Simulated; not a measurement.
**MgB2: stiffness from a series of strains**

```
CELL_PARAMETERS angstrom
3.08500 0.00000 0.00000
-1.54250 2.67169 0.00000
0.00000 0.00000 3.52300
ATOMIC_POSITIONS crystal
Mg 0.00000 0.00000 0.00000
B 0.33333 0.66667 0.50000
B 0.66667 0.33333 0.50000
```

Atoms are numbered in the order listed.

The cell is COD entry 1000026, as deposited and not checked against the literature; nothing was relaxed.

All numbers below come from DFT, PBE, all-electron LAPW, scalar-relativistic.

The runs use a Γ-centred 12×12×9 k mesh, Fermi–Dirac smearing of 0.05 eV, basis error target 0.5 meV/atom, no spin polarisation.

The strain is applied along the Cartesian axes of the cell as listed (γ is the engineering shear, twice εxy = εyz = εzx). Fractional coordinates are held (clamped ions).

σ is the change of stress from the unstrained cell, whose pressure is -1.08 GPa (positive in compression); in σ tension is positive, so slopes are stress–strain coefficients at that pressure. In a metal the k mesh adds noise.

Only quantities that a quadratic follows smoothly over the whole series are listed; rougher ones are left out.

```
      γ  σxy (GPa)  σyz (GPa)
-0.0300      -5.96      -2.38
-0.0200      -3.99      -1.59
-0.0100      -2.00      -0.79
 0.0000       0.00       0.00
 0.0100       1.97       0.77
 0.0300       5.76       2.21
```

**Question.** Fit the series and read off the stiffness at zero strain.

**Answer.** Least-squares fits y = p0 + p1 x + p2 x² to the rows give σxy (GPa): p1 = 196, p2 = -110; σyz (GPa): p1 = 76.8, p2 = -94.

**Question.** One run, at γ = 0.0200, is withheld. Predict its row.

**Answer.** The fits give 3.87, 1.50; the run gave 3.90, 1.52.

Time and hardware: 7 timed runs behind this (inputs of 3 atoms) took 6.2 to 85 s of wall time each (median 61 s), on one thread of Intel Xeon Platinum 8488C (Sapphire Rapids), where recorded. Launch command of the longest: `dft run input.yaml --threads 1 --pin off --max-ram 6144MiB --backend cpu --events-out ev --progress --plain --runs-dir out`. Some hosts were shared, and the program was a development build.
